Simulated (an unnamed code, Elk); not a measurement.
**Mg: computed DOS**

Space group Fm-3m (No. 225). a = 4.489 Å, b = 4.489 Å, c = 4.489 Å, α = 90.00°, β = 90.00°, γ = 90.00°
| atom | site | symmetry | x | y | z |
| --- | --- | --- | --- | --- | --- |
| Mg | 4a | m-3m | 0.0000 | 0.0000 | 0.0000 |

The runs use the primitive cell with vectors (0.000, 2.244, 2.244), (2.244, 0.000, 2.244), (2.244, 2.244, 0.000) Å, to which the k mesh refers.

The structure is cubic, space group Fm-3m (No. 225). Conventional cell: a = 4.489 Å, b = 4.489 Å, c = 4.489 Å, α = 90.00°, β = 90.00°, γ = 90.00°. Mg (site symmetry m-3m) is surrounded by 12 Mg at 3.17 Å.

Structure from Materials Project entry mp-1056702 (possibly hypothetical), not relaxed further.

These are results of DFT, PBE, all-electron APW+lo, Dirac cores, scalar-relativistic bands (Elk 11.2.3 with local patches), not measurements.

Settings: a Γ-centred 11×11×11 k mesh, Fermi–Dirac smearing of 0.0816 eV, R·Kmax = 8 on the mean sphere radius, lmax = 10, no spin polarisation; local orbitals for empty d or f shells were added to the species files; the unnamed code's LAPW agrees with Elk's plain run of this crystal in finding no gap (where the two part, Elk's levels and gaps are left out).

States per eV and cell, averaged over 0.6 eV, from -5.5 to 3.5 eV, with energies (bin centres) from the Fermi level; empty bins are left out. The partial columns, the largest 3 alone, are parts inside the muffin-tin spheres by angular momentum, or the part between the spheres (interstitial), summed over atoms of an element.

| E (eV) | total | interstitial | Mg p | Mg s |
| --- | --- | --- | --- | --- |
| -5.3 | 0.19 | 0.14 | 0.01 | 0.04 |
| -4.8 | 0.23 | 0.17 | 0.01 | 0.05 |
| -4.2 | 0.26 | 0.19 | 0.02 | 0.05 |
| -3.6 | 0.29 | 0.22 | 0.02 | 0.05 |
| -3.0 | 0.32 | 0.24 | 0.03 | 0.05 |
| -2.4 | 0.38 | 0.29 | 0.04 | 0.05 |
| -1.9 | 0.42 | 0.32 | 0.05 | 0.05 |
| -1.3 | 0.38 | 0.29 | 0.05 | 0.03 |
| -0.7 | 0.40 | 0.30 | 0.06 | 0.03 |
| -0.1 | 0.43 | 0.32 | 0.06 | 0.04 |
| 0.5 | 0.36 | 0.27 | 0.04 | 0.04 |
| 1.0 | 0.49 | 0.36 | 0.07 | 0.04 |
| 1.6 | 0.55 | 0.42 | 0.07 | 0.04 |
| 2.2 | 0.42 | 0.32 | 0.05 | 0.03 |
| 2.8 | 0.51 | 0.38 | 0.06 | 0.04 |
| 3.3 | 0.53 | 0.39 | 0.06 | 0.04 |

Task: Which of the resolved shells contributes most within 0.3 eV of the Fermi level?

Result: Mg p, with 13 % of all states there; Mg s follows with 9 %.

Wall-clock: unnamed code, 4.2 s, on one thread of Arm Neoverse V2. Time covers all that its run computed. The hosts were shared, and the unnamed code was a development build.
